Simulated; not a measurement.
CrBr2 under changes of volume

One of the cells (29.557 Å³/atom); the others are scaled copies at fixed shape and fractional positions:

```
Br Cr
1.0
     3.74467   -1.83106    0.00000
     3.74467    1.83106    0.00000
    -0.72685    0.00000    6.46595
Br Cr
2 1
Cartesian
  2.0956 0.0000 4.9579
  4.6669 0.0000 1.5080
  0.0000 0.0000 0.0000
```

The cell is a database's computed one.

| Property | Result |
| --- | --- |
| Program | unnamed code |
| Functional | LDA |
| Potentials or basis | all-electron LAPW, scalar-relativistic |
| Cutoff | 250 eV (chosen from the basis error) |
| Basis error allowed | 0.002 eV/atom |
| k mesh | 8 × 8 × 4 |
| Occupations | fermi-dirac, width 0.05 eV |
| Spin | collinear spin, ferromagnetic start |
| Starting moments | [0.0, 0.0, 3.0] μB |

| volume (Å³/atom) | energy over the lowest point (meV/atom) | pressure (GPa) | largest force (eV/Å) |
| --- | --- | --- | --- |
| 27.783 | 0.00 | -2.1 | 0.170 |
| 28.374 | 9.23 | -2.9 | 0.315 |
| 28.966 | 21.19 | -3.6 | 0.452 |
| 29.557 | 35.54 | -4.2 | 0.579 |
| 30.148 | ? | ? | ? |
| 30.739 | 70.27 | -5.2 | 0.803 |
| 31.330 | 90.21 | -5.6 | 0.902 |

Task: What does the run at 30.148 Å³/atom give?

Result: Energy over the lowest point 52.00 meV/atom; pressure -4.7 GPa; largest force 0.696 eV/Å.

Worked out: A Birch-Murnaghan fit of order 3 (a polynomial in V^(-2/3)) to the other rows has no minimum within the range. It gives 51.98 meV/atom at 30.148 Å³/atom, against the run's 52.00, and -dE/dV = -4.7 GPa, against -4.7.

Energies are extrapolated to zero smearing.

Run times: 7 timed runs behind this (LDA single point; inputs of 3 atoms) needed 28 to 37 s of wall time each (median 33 s), on 4 threads of Intel Xeon Platinum 8259CL (Skylake/Cascade Lake). Launch command: `dft run input.yaml --threads 4 --pin off --max-ram 12288MiB --backend cpu --events-out ev --progress --plain --runs-dir out`. The hosts were shared, and the program was a development build.
